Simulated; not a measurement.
Superlattices of relaxed bulk Ir (Fm-3m, 14.50 Å³/atom, gap on the mesh 0.00 eV) and Pt in the same structure; m/n counts planes of the exchanged element, first for Ir. Cell and atoms are relaxed, and the formation energy counts from both relaxed end members.

Level of theory: DFT PBE, scalar-relativistic, plane waves, PAW.

Plane waves to 420 eV, a k mesh through Γ of 12×12×4 on the computed 6-atom cell and Gaussian smearing (0.10 eV); no spin polarisation.

Start (1/5 along [111]):

```yaml
crystal:
  lattice:
    - [2.79568, 0.00000, 0.00000]
    - [-1.39784, 2.42113, 0.00000]
    - [0.00000, 0.00000, 13.69596]
  atoms:
    - { symbol: Ir, position: [0.00000, 0.00000, 0.00000] }
    - { symbol: Pt, position: [0.33333, 0.66667, 0.16667] }
    - { symbol: Pt, position: [0.66667, 0.33333, 0.33333] }
    - { symbol: Pt, position: [0.00000, 0.00000, 0.50000] }
    - { symbol: Pt, position: [0.33333, 0.66667, 0.66667] }
    - { symbol: Pt, position: [0.66667, 0.33333, 0.83333] }
```

Question: What does the relaxation give?

Answer: The free energy falls by 8 meV/atom.

* formation energy (meV/atom): 20.9
* volume (Å³/atom): 15.45
* gap on the mesh (eV): 0

Relaxed structure:
```
Ir Pt
1.0
     2.80004    0.00000    0.00000
    -1.40002    2.42491    0.00000
     0.00000    0.00000   13.65486
Ir Pt
1 5
Direct
  0.00000 0.00000 0.00000
  0.33333 0.66667 0.16169
  0.66667 0.33333 0.33053
  0.00000 0.00000 0.50000
  0.33333 0.66667 0.66947
  0.66667 0.33333 0.83831
```

Spin-orbit coupling is left out, which matters for the bands of heavy elements.

Small energy differences in metals hang on the k mesh (about 10 mJ/m² or 1 to 2 meV/atom on the mesh of the relaxation).

It took 43 s on 2 threads of Intel(R) Xeon(R) 6975P-C (Granite Rapids) (shared host), peak memory 0.63 GiB.